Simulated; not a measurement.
Hg$_{4}$Pt: computed properties

Theory: DFT PBE, scalar-relativistic, plane waves, PAW.

Settings: cutoff 420 eV, Γ-centred mesh 8×8×8 on the computed 5-atom cell, Gaussian smearing of 0.10 eV; no spin polarisation.

The structure is relaxed at this level of theory with its symmetry kept. Whether it is the stable form of this composition wasn't checked.

```cif
data_structure
_symmetry_space_group_name_H-M 'Im-3m'
_symmetry_Int_Tables_number 229
_cell_length_a 6.3667
_cell_length_b 6.3667
_cell_length_c 6.3667
_cell_angle_alpha 90.000
_cell_angle_beta 90.000
_cell_angle_gamma 90.000
_cell_volume 258.07
loop_
_atom_site_label
_atom_site_type_symbol
_atom_site_symmetry_multiplicity
_atom_site_Wyckoff_symbol
_atom_site_fract_x
_atom_site_fract_y
_atom_site_fract_z
_atom_site_occupancy
Hg1 Hg 8 c 0.25000 0.25000 0.25000 1
Pt1 Pt 2 a 0.00000 0.00000 0.00000 1
```

```json
{
 "Space group": "Im-3m (No. 229)",
 "Volume per atom": "25.81 Å³",
 "Formation energy from the elements' standard states (Br, Hg as crystals; uncorrected)": "-0.124 eV/atom",
 "Kohn–Sham band gap": "none (metal)",
 "Density of states at the Fermi level": "0.90 states/eV per cell",
 "Bulk modulus": "62 GPa",
 "Its pressure derivative": "6.4",
 "Bader charges (e)": "Hg (4 in the cell) 0.09, Pt (1 in the cell) -0.38"
}
```

Spin-orbit coupling is left out, which matters for the bands of heavy elements.

Cost: 9 runs of about 3.3 core-minutes in all, on Arm Neoverse V1 (shared hosts).